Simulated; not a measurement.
# ZrS2 (P-3m1): settings compared

One crystal, ZrS2, is run at these levels: LDA+U, PBEsol, RPBE; tasks: band structure, single point, equation of state.

All numbers are computed with an electronic-structure code; they aren't measurements. Logs are shortened: lines on timing, memory, paths and dates and some standing lists are left out, and cuts for length are marked.

**What was measured.**

From “Stress-Tuned Optical Transitions in Layered 1T-MX2 (M= Hf, Zr, Sn; X= S, Se) Crystals”, 2022, arxiv:2210.12074, for a bulk crystal of ZrS2: band gap 1.68 eV (indirect).

How close the calculation comes is told below.

## 1. The structure

It takes space group P-3m1 (No. 164, trigonal). The conventional cell has a = 3.691 Å, b = 3.691 Å, c = 6.041 Å, α = 90.00°, β = 90.00°, γ = 120.00°. Zr (site symmetry -3m) has 6 S at 2.57 Å as nearest neighbours. Around S (site symmetry 3m) lie 3 Zr at 2.57 Å.

The cell is a database's computed one.

## 2. Band structure, LDA+U

input.yaml

```yaml
crystal:
  lattice:
    - [3.6913825498, 0.0, 0.0]
    - [-1.8456912749, 3.1968310632, 0.0]
    - [0.0, 0.0, 6.04107701]
  atoms:
    - { symbol: Zr, position: [0.0, 0.0, 0.0] }
    - { symbol: S, position: [0.3333333333, 0.6666666667, 0.23790997] }
    - { symbol: S, position: [0.6666666667, 0.3333333333, 0.76209003] }
hamiltonian:
  xc: lda
  pseudopotentials: { kind: paw }
  hubbard: { sites: [{ species: Zr, l: d, u_eff: 3.0 }] }
kpoints:
  mp_grid: { grid: [8, 8, 5] }
  band_path:
    path:
      - [[0.0, 0.0, 0.0], [0.5, 0.0, 0.0], [0.3333333333, 0.3333333333, 0.0], [0.0, 0.0, 0.0], [0.0, 0.0, 0.5], [0.5, 0.0, 0.5], [0.3333333333, 0.3333333333, 0.5], [0.0, 0.0, 0.5]]
      - [[0.5, 0.0, 0.5], [0.5, 0.0, 0.0]]
      - [[0.3333333333, 0.3333333333, 0.0], [0.3333333333, 0.3333333333, 0.5]]
    npoints: 14
scf:
  occupations: { method: fermi_dirac, width: 0.05 }
  n_extra_bands: 7
output:
  forces: true
  stress: true
  eigenvalues: true
  fatbands: true
```

Potentials or basis: built-in PAW.

Run with:

```console
$ dft run input.yaml --threads 2 --pin off --max-ram 5120MiB --backend cpu --events-out ev --progress --plain --runs-dir out
```

The program printed:

```text
Warning: RAYON_NUM_THREADS=2 ignored (pool sized by the plan → 2); use --threads N
Zr: projections on atomic orbitals take those of the free atom [Ar 3d10] 4s2 4p6 4d2 5s2, of charge +0.00 (hamiltonian.pseudopotentials.projection_atoms); the dataset's partial waves leave at most 4.4e-6 of an orbital's norm unspanned inside its sphere
S: projections on atomic orbitals take those of the free atom [Ne] 3s2 3p4, of charge +0.00 (hamiltonian.pseudopotentials.projection_atoms); the dataset's partial waves leave at most 1.6e-7 of an orbital's norm unspanned inside its sphere
scf.n_extra_bands = 7 over 12 filled bands (N_el = 24.0): the run solves 19 bands
Engine: dft, aarch64-unknown-linux-gnu
Pseudopotentials: kind: paw
Pseudopotential: Zr, paw, valence charge 12, recommended cutoff 420 eV (normal), Zr.paw
Pseudopotential: S, paw, valence charge 6, recommended cutoff 420 eV (normal), S.paw
Functional definition: SPW92
  exchange = slater_x
  correlation = pw_c
Crystal: 3 atoms, lattice volume = 71.289 Å³
Basis set: ecut = 420 eV, 1389 PW (Γ)
Bands: 19, of which v1, the nominal top of the filled ones, is band 12 counted from 1 (11 counted from 0)
Symmetry: 12 space group operations
Space group: P-3m1 (ITA 164), of the structure as read, at distance tolerance 4.1e-5 Å
k-points: 40 of 320
Non-local potential: Zr, projectors of the file, l = 0: 3, l = 1: 2, l = 2: 2, l = 3: 2
Non-local potential: S, projectors of the file, l = 0: 2, l = 1: 2, l = 2: 2
PAW form: soft (Blöchl's): semilocal exchange-correlation on the pseudo side does not see the compensation charge
PAW frozen core: Zr, regenerated for the run's functional, and the local potential with it (the file was generated under x = pbe(κ = 0.804, μ = 0.2195149727645171), c = pbe(β = 0.06672455060314922))
PAW frozen core: S, regenerated for the run's functional, and the local potential with it (the file was generated under x = pbe(κ = 0.804, μ = 0.2195149727645171), c = pbe(β = 0.06672455060314922))
PAW one-centre angular grid: Zr, 590 points (default); XC on 64 Gauss nodes
PAW one-centre angular grid: S, 110 points (default); XC on 64 Gauss nodes
Initial density: superposition of atomic densities (chi_scale 0.1, normalization cell, long waves of neutral atoms under a Hubbard term (reshape's long-wave potential 0.07 eV rms, cloud 2.80 Å wide))
Initial wavefunctions: pseudopotential atomic-orbital guess
Functional: x = slater, c = lda
SCF iter   1: F=—  HF=-5819.050728 eV  |F-HF|=—  |Δ(HF+E_count)|=         —  Δρ=4.10e-2  dr2=2.90e0  ethr=3.10e-3  ⟨swp⟩=6.0  Hψ=4342  notcnv=0
preconditioner: auto → Resta (q_TF=auto, 2.276 Å⁻¹)  ε∞=4.5  [insulator: Δε(μ)=1.265 eV  Ē_g=9.345 eV  σ=0.050 eV  W_gap=1.00  n_scr=22 (ndim 8)  ℏωp=17.6 eV  f_vac=0.006  D(μ)=0.00/eV (n_scr^D=0)  ε∞_Penn≈4.5]
SCF iter   2: F=—  HF=-5818.493919 eV  |F-HF|=—  |Δ(HF+E_count)|=   5.57e-1  Δρ=1.92e-2  dr2=4.64e-1  ethr=3.10e-3  ⟨swp⟩=2.5  Hψ=1463  notcnv=0  defer=64
SCF iter   3: F=—  HF=-5818.411135 eV  |F-HF|=—  |Δ(HF+E_count)|=   8.28e-2  Δρ=5.90e-3  dr2=2.86e-2  ethr=1.93e-3  ⟨swp⟩=2.0  Hψ=1156  notcnv=0  defer=64
SCF iter   4: F=—  HF=-5818.409627 eV  |F-HF|=—  |Δ(HF+E_count)|=   1.51e-3  Δρ=1.75e-3  dr2=3.04e-3  ethr=1.19e-4  ⟨swp⟩=2.4  Hψ=1177  notcnv=0  defer=65
SCF iter   5: F=—  HF=-5818.409517 eV  |F-HF|=—  |Δ(HF+E_count)|=   1.11e-4  Δρ=4.01e-4  dr2=1.49e-4  ethr=1.27e-5  ⟨swp⟩=2.5  Hψ=1022  notcnv=0  defer=65
SCF iter   6: F=—  HF=-5818.409595 eV  |F-HF|=—  |Δ(HF+E_count)|=   7.84e-5  Δρ=7.80e-5  dr2=4.95e-6  ethr=6.20e-7  ⟨swp⟩=2.0  Hψ=934  notcnv=0  defer=65
SCF iter   7: F=—  HF=-5818.409596 eV  |F-HF|=—  |Δ(HF+E_count)|=   9.18e-7  Δρ=1.13e-5  dr2=2.09e-7  ethr=2.06e-8  ⟨swp⟩=2.2  Hψ=992  notcnv=0  defer=65
SCF iter   8: F=-5818.409596 eV  HF=-5818.409596 eV  |F-HF|=2.00e-9  |Δ(HF+E_count)|=   1.02e-7  Δρ=2.54e-6  dr2=6.53e-9  ethr=4.17e-10  ⟨swp⟩=10.5  Hψ=3461  notcnv=0
SCF 1 converged in 8 iterations: F = -5818.409596 eV  dr2 = 6.53e-9
NSCF: frozen V_eff on 129 k-points
SCF converged after 8 iterations
Free energy (F): -5818.409596 eV
Harris-Foulkes:  -5818.409596 eV  (|F-HF|=2.00e-9)
Internal energy: -5818.409596 eV  (E = F + TS)
E sigma→0 (E₀):  -5818.409596 eV
Entropy (-TS):   -0.000000 eV (-0.000 meV/atom)
Fermi energy:    7.032009 eV
--- Per-component energies (eV) ---
  E_band       = -184.768011
  E_kinetic    = 546.673874
  E_local      = -1388.843034  (includes V_loc(G=0)·N_el)
  E_nonlocal   = 140.185981
  E_hartree    = 487.747147
  E_xc         = -353.497574
  E_vxc        = -366.652329  (∫ρ·V_xc dr)
  E_hubbard    = 2.684004  (on-site DFT+U / exact-exchange correction)
  E_vhub       = 1.597671  (the Hubbard potential's part of the band-sum identity)
  E_paw        = -3985.753535  (= ΣΔE_a)
  E_vpaw       = -93.225651  (= ΣTr[D̂ρ^β])
  E_aug_tail   = 0.000025  (compensation charges beyond the density's cutoff)
  E_ewald      = -1268.283280
  E_core_change = 0.676796  (= ΣΔE_core)
  E_smearing   = -0.000000  (= −TS)
  E_closure    = -0.000000  (closes the sum)
  Σ components = -5818.409596   (vs F -5818.409596, Δ=0.00e0)
--- Forces (eV/Å), atoms counted from 1 ---
  atom   1  Zr     0.00000000     0.00000000     0.00000000
  atom   2  S      0.00000000    -0.00000000    -0.13356260
  atom   3  S      0.00000000     0.00000000     0.13356260
  max |Σ_I F_I| component: 2.78e-17 eV/Å
--- Stress (GPa, compression-positive) ---
       -1.961739      -0.000000       0.000000
       -0.000000      -1.961739       0.000000
        0.000000       0.000000      -2.181426
  P = ⅓ Tr σ = -2.0350 GPa (-20.350 kbar)
--- Band table (eV; the first three rows and the last of 40) ---
  k-point 0: bands = ["-43.1184", "-21.1958", "-21.0571", "-21.0571", "-6.2405", "-4.7795", "2.2389", "3.5937", "3.5937", "6.2517", "6.2517", "6.3013", "8.3075", "8.3075", "9.0057", "11.3091", "11.3091", "11.7035", "11.9288"]
  k-point 1: bands = ["-43.1182", "-21.1959", "-21.0571", "-21.0571", "-6.1838", "-4.8719", "2.4842", "3.6028", "3.6028", "5.7758", "6.2175", "6.2175", "8.2996", "8.2996", "9.1636", "11.4046", "11.4046", "11.9812", "12.2375"]
  k-point 2: bands = ["-43.1177", "-21.1961", "-21.0571", "-21.0571", "-6.0727", "-5.0398", "3.0414", "3.6178", "3.6178", "4.8850", "6.1632", "6.1632", "8.2865", "8.2865", "9.3022", "11.5679", "11.5679", "12.2444", "13.2303"]
  k-point 39: bands = ["-43.1000", "-21.2509", "-21.1844", "-21.1392", "-4.9928", "-4.8321", "2.6637", "3.0183", "3.6183", "4.2512", "4.5254", "4.9131", "8.7850", "9.5939", "9.7346", "11.2719", "12.0534", "13.6722", "14.5784"]
Occupation matrices written to <dir>
```

Wall time 4.3 s (2 threads of Arm Neoverse V2, shared host); peak memory 0.4 GiB.

What came out:

| Item | Value |
| --- | --- |
| Free energy | -5818.4096 eV |
| Pressure | -2.0 GPa |
| Largest force | 0.134 eV/Å |
| Band gap on the k mesh | 1.35 eV, indirect (least direct gap 1.97 eV) |
| Band gap along the path | 1.33 eV, indirect (least direct gap 1.98 eV) |

Forces in eV/Å, atoms in the order of the input:
```
Zr   0.000  0.000  0.000
S    0.000  0.000 -0.134
S    0.000  0.000  0.134
```

Stress tensor (GPa, compression positive):
```
-1.96  0.00  0.00
 0.00 -1.96  0.00
 0.00  0.00 -2.18
```

Levels at the corners of the path, in eV from the valence-band top:
```tsv
point	band 8	band 9	band 10	band 11	band 12	band 13	band 14	band 15	band 16	band 17
Γ	-2.77	-2.77	-0.12	-0.12	-0.07	1.94	1.94	2.64	4.94	4.94
M	-2.68	-2.45	-2.27	-1.72	-1.24	1.48	3.52	3.75	5.63	5.70
K	-3.24	-3.24	-1.97	-1.97	-1.50	2.56	3.41	3.41	4.82	4.82
Γ	-2.77	-2.77	-0.12	-0.12	-0.07	1.94	1.94	2.64	4.94	4.94
A	-2.75	-2.75	-1.67	-0.21	-0.21	1.92	1.92	2.95	5.23	5.23
L	-3.19	-2.56	-2.17	-1.04	-0.82	1.33	3.51	3.76	5.24	5.51
H	-3.36	-3.17	-1.95	-1.75	-1.75	2.67	3.17	3.17	5.32	5.32
A	-2.75	-2.75	-1.67	-0.21	-0.21	1.92	1.92	2.95	5.23	5.23
L	-3.19	-2.56	-2.17	-1.04	-0.82	1.33	3.51	3.76	5.24	5.51
M	-2.68	-2.45	-2.27	-1.72	-1.24	1.48	3.52	3.75	5.63	5.70
K	-3.24	-3.24	-1.97	-1.97	-1.50	2.56	3.41	3.41	4.82	4.82
H	-3.36	-3.17	-1.95	-1.75	-1.75	2.67	3.17	3.17	5.32	5.32
```

Eigenvalues of the final occupation matrices:
| site | spin | trace | eigenvalues |
| --- | --- | --- | --- |
| site 1 | 1 | 1.26 | 0.17 0.18 0.18 0.37 0.37 |

Caveat: the PAW data sets come from PBE, with cores solved anew for the run's functional, which leaves a small shift of forces and pressure.

## 3. Band structure, PBEsol

Edit input.yaml of step 2 so:

```diff
@@ -10,5 +10,4 @@
 hamiltonian:
-  xc: lda
+  xc: pbesol
   pseudopotentials: { kind: paw }
-  hubbard: { sites: [{ species: Zr, l: d, u_eff: 3.0 }] }
 kpoints:
@@ -28,2 +27,6 @@
   eigenvalues: true
-  fatbands: true
+  fatbands: false
+  write_density: true
+  write_potential: true
+  elf: true
+  volumetric_format: npy
```

Potentials or basis: built-in PAW.

Run with:

```console
$ dft run input.yaml --threads 2 --pin off --max-ram 5120MiB --backend cpu --events-out ev --progress --plain --runs-dir out
```

The program printed:

```text
Warning: RAYON_NUM_THREADS=2 ignored (pool sized by the plan → 2); use --threads N
scf.n_extra_bands = 7 over 12 filled bands (N_el = 24.0): the run solves 19 bands
Engine: dft, aarch64-unknown-linux-gnu
Pseudopotentials: kind: paw
Pseudopotential: Zr, paw, valence charge 12, recommended cutoff 420 eV (normal), Zr.paw
Pseudopotential: S, paw, valence charge 6, recommended cutoff 420 eV (normal), S.paw
Functional definition: PBEsol
  exchange = pbesol_x
  correlation = pbesol_c
Crystal: 3 atoms, lattice volume = 71.289 Å³
Basis set: ecut = 420 eV, 1389 PW (Γ), exchange–correlation on 50×50×90 points (8 copies of the dense FFT grid, shifted against one another)
Bands: 19, of which v1, the nominal top of the filled ones, is band 12 counted from 1 (11 counted from 0)
[... 40 lines left out ...]
  E_aug_tail   = 0.000026  (compensation charges beyond the density's cutoff)
  E_ewald      = -1268.283280
  E_core_change = 0.289619  (= ΣΔE_core)
  E_smearing   = -0.000003  (= −TS)
  E_closure    = 0.000000  (closes the sum)
  Σ components = -5903.129558   (vs F -5903.129558, Δ=0.00e0)
--- Forces (eV/Å), atoms counted from 1 ---
  atom   1  Zr     0.00000000     0.00000000     0.00000000
  atom   2  S     -0.00000000    -0.00000000    -0.15200442
  atom   3  S      0.00000000     0.00000000     0.15200442
  max |Σ_I F_I| component: 9.25e-18 eV/Å
--- Stress (GPa, compression-positive) ---
       -3.113603      -0.000000      -0.000000
        0.000000      -3.113603       0.000000
       -0.000000       0.000000      -1.338364
  P = ⅓ Tr σ = -2.5219 GPa (-25.219 kbar)
--- Band table (eV; the first three rows and the last of 40) ---
  k-point 0: bands = ["-42.5118", "-20.6024", "-20.4551", "-20.4551", "-6.2154", "-4.7963", "2.1023", "3.5765", "3.5765", "6.2779", "6.2779", "6.3105", "7.8937", "7.8937", "8.7347", "11.3551", "11.3551", "11.9358", "12.1024"]
  k-point 1: bands = ["-42.5118", "-20.6025", "-20.4551", "-20.4551", "-6.1590", "-4.8890", "2.3450", "3.5859", "3.5859", "5.7877", "6.2434", "6.2434", "7.8845", "7.8845", "8.8959", "11.4529", "11.4529", "12.1764", "12.4430"]
  k-point 2: bands = ["-42.5118", "-20.6028", "-20.4551", "-20.4551", "-6.0484", "-5.0563", "2.8787", "3.6013", "3.6013", "4.9238", "6.1886", "6.1886", "7.8695", "7.8695", "9.0368", "11.6199", "11.6199", "12.4278", "13.4308"]
  k-point 39: bands = ["-42.4922", "-20.6590", "-20.5898", "-20.5417", "-5.0607", "-4.8753", "2.6216", "2.9803", "3.6316", "4.2941", "4.5228", "4.9229", "8.3982", "9.2825", "9.4347", "11.4099", "12.2307", "13.8753", "14.7731"]
```

Wall time 2.8 s (2 threads of Arm Neoverse V2, shared host); peak memory 0.37 GiB.

Results:

```
Free energy             : -5903.1296 eV
Pressure                : -2.5 GPa
Largest force           : 0.152 eV/Å
Band gap on the k mesh  : 0.98 eV, indirect (least direct gap 1.58 eV)
Band gap along the path : 0.96 eV, indirect (least direct gap 1.58 eV)
```

Forces in eV/Å, atoms in the order of the input:
```
Zr   0.000  0.000  0.000
S    0.000  0.000 -0.152
S    0.000  0.000  0.152
```

Levels at the corners of the path, in eV from the valence-band top:
```csv
point,band 8,band 9,band 10,band 11,band 12,band 13,band 14,band 15,band 16,band 17
Γ,-2.79,-2.79,-0.09,-0.09,-0.05,1.53,1.53,2.37,4.99,4.99
M,-2.60,-2.46,-2.38,-1.68,-1.18,1.13,3.20,3.46,5.68,5.89
K,-3.31,-3.31,-2.00,-2.00,-1.44,2.13,3.14,3.14,4.96,4.96
Γ,-2.79,-2.79,-0.09,-0.09,-0.05,1.53,1.53,2.37,4.99,4.99
A,-2.76,-2.76,-1.62,-0.19,-0.19,1.50,1.50,2.69,5.28,5.28
L,-3.10,-2.57,-2.23,-0.98,-0.80,0.96,3.19,3.46,5.28,5.71
H,-3.44,-3.08,-1.88,-1.76,-1.76,2.23,2.88,2.88,5.49,5.49
A,-2.76,-2.76,-1.62,-0.19,-0.19,1.50,1.50,2.69,5.28,5.28
L,-3.10,-2.57,-2.23,-0.98,-0.80,0.96,3.19,3.46,5.28,5.71
M,-2.60,-2.46,-2.38,-1.68,-1.18,1.13,3.20,3.46,5.68,5.89
K,-3.31,-3.31,-2.00,-2.00,-1.44,2.13,3.14,3.14,4.96,4.96
H,-3.44,-3.08,-1.88,-1.76,-1.76,2.23,2.88,2.88,5.49,5.49
```

Caveat: this functional lacks dispersion, which binds the layers, so the pressure and a relaxed spacing across them are unreliable; the PAW data sets come from PBE, with cores solved anew for the run's functional, which leaves a small shift of forces and pressure.

## 4. Single point, RPBE, 22.34 Å³/atom (volume scaled by 0.94)

input.yaml

```yaml
crystal:
  lattice:
    - [3.6160270677, 0.0, 0.0]
    - [-1.8080135339, 3.1315713014, 0.0]
    - [0.0, 0.0, 5.9177551207]
  atoms:
    - { symbol: Zr, position: [0.0, 0.0, 0.0] }
    - { symbol: S, position: [0.3333333333, 0.6666666667, 0.23790997] }
    - { symbol: S, position: [0.6666666667, 0.3333333333, 0.76209003] }
hamiltonian:
  xc: rpbe
  pseudopotentials: { kind: paw }
kpoints:
  mp_grid: { grid: [8, 8, 5] }
scf:
  occupations: { method: fermi_dirac, width: 0.05 }
output:
  forces: true
  stress: true
  eigenvalues: true
```

Run with:

```console
$ dft run input.yaml --threads 2 --pin off --max-ram 5120MiB --backend cpu --events-out ev --progress --plain --runs-dir out
```

Run time: 1.1 s. Hardware: 2 threads of Arm Neoverse V2, shared host; peak memory 0.34 GiB.

Results (log left out):

```
Free energy            : -6006.2521 eV
Pressure               : 9.1 GPa
Largest force          : 0.894 eV/Å
Band gap on the k mesh : 1.07 eV, indirect (least direct gap 1.71 eV)
```

Caveat: odd divisions of the mesh miss points on the zone boundary, where band edges often lie, so the gap on the mesh can be too wide; this functional lacks dispersion, which binds the layers, so the pressure and a relaxed spacing across them are unreliable; the PAW data sets come from PBE, with cores solved anew for the run's functional, which leaves a small shift of forces and pressure.

## 5. Single point, RPBE, 22.81 Å³/atom (volume scaled by 0.96)

Edit input.yaml of step 4 so:

```diff
@@ -2,5 +2,5 @@
   lattice:
-    - [3.6160270677, 0.0, 0.0]
-    - [-1.8080135339, 3.1315713014, 0.0]
-    - [0.0, 0.0, 5.9177551207]
+    - [3.6414928861, 0.0, 0.0]
+    - [-1.8207464431, 3.1536253471, 0.0]
+    - [0.0, 0.0, 5.9594308256]
   atoms:
@@ -20 +20,5 @@
   eigenvalues: true
+  write_density: true
+  write_potential: true
+  elf: true
+  volumetric_format: npy
```

Run with:

```console
$ dft run input.yaml --threads 2 --pin off --max-ram 5120MiB --backend cpu --events-out ev --progress --plain --runs-dir out
```

Wall time 1.4 s (2 threads of Arm Neoverse V2, shared host); peak memory 0.35 GiB.

It converged, with:

* Free energy: -6006.3219 eV
* Pressure: 6.7 GPa
* Largest force: 0.619 eV/Å
* Band gap on the k mesh: 1.08 eV, indirect (least direct gap 1.70 eV)

Caveat: odd divisions of the mesh miss points on the zone boundary, where band edges often lie, so the gap on the mesh can be too wide; this functional lacks dispersion, which binds the layers, so the pressure and a relaxed spacing across them are unreliable; the PAW data sets come from PBE, with cores solved anew for the run's functional, which leaves a small shift of forces and pressure.

## 6. Single point, RPBE, 23.29 Å³/atom (volume scaled by 0.98)

Edit input.yaml of step 5 so:

```diff
@@ -2,5 +2,5 @@
   lattice:
-    - [3.6414928861, 0.0, 0.0]
-    - [-1.8207464431, 3.1536253471, 0.0]
-    - [0.0, 0.0, 5.9594308256]
+    - [3.6666074238, 0.0, 0.0]
+    - [-1.8333037119, 3.1753751747, 0.0]
+    - [0.0, 0.0, 6.0005316473]
   atoms:
```

Potentials or basis: built-in PAW.

Run with:

```console
$ dft run input.yaml --threads 2 --pin off --max-ram 5120MiB --backend cpu --events-out ev --progress --plain --runs-dir out
```

Run time: 1.6 s. Hardware: 2 threads of Arm Neoverse V2, shared host; peak memory 0.35 GiB.

Results (log left out):

```
Free energy            : -6006.3717 eV
Pressure               : 4.5 GPa
Largest force          : 0.363 eV/Å
Band gap on the k mesh : 1.10 eV, indirect (least direct gap 1.69 eV)
```

Caveat: odd divisions of the mesh miss points on the zone boundary, where band edges often lie, so the gap on the mesh can be too wide; this functional lacks dispersion, which binds the layers, so the pressure and a relaxed spacing across them are unreliable; the PAW data sets come from PBE, with cores solved anew for the run's functional, which leaves a small shift of forces and pressure.

## 7. Single point, RPBE, 23.76 Å³/atom

Edit input.yaml of step 6 so:

```diff
@@ -2,5 +2,5 @@
   lattice:
-    - [3.6666074238, 0.0, 0.0]
-    - [-1.8333037119, 3.1753751747, 0.0]
-    - [0.0, 0.0, 6.0005316473]
+    - [3.6913825498, 0.0, 0.0]
+    - [-1.8456912749, 3.1968310632, 0.0]
+    - [0.0, 0.0, 6.04107701]
   atoms:
```

Run with:

```console
$ dft run input.yaml --threads 2 --pin off --max-ram 5120MiB --backend cpu --events-out ev --progress --plain --runs-dir out
```

Run time: 1.6 s. Hardware: 2 threads of Arm Neoverse V2, shared host; peak memory 0.35 GiB.

It converged, with:

* Free energy: -6006.4032 eV
* Pressure: 2.6 GPa
* Largest force: 0.126 eV/Å
* Band gap on the k mesh: 1.11 eV, indirect (least direct gap 1.68 eV)

Caveat: odd divisions of the mesh miss points on the zone boundary, where band edges often lie, so the gap on the mesh can be too wide; this functional lacks dispersion, which binds the layers, so the pressure and a relaxed spacing across them are unreliable; the PAW data sets come from PBE, with cores solved anew for the run's functional, which leaves a small shift of forces and pressure.

(Continued in part 2 of 2.)
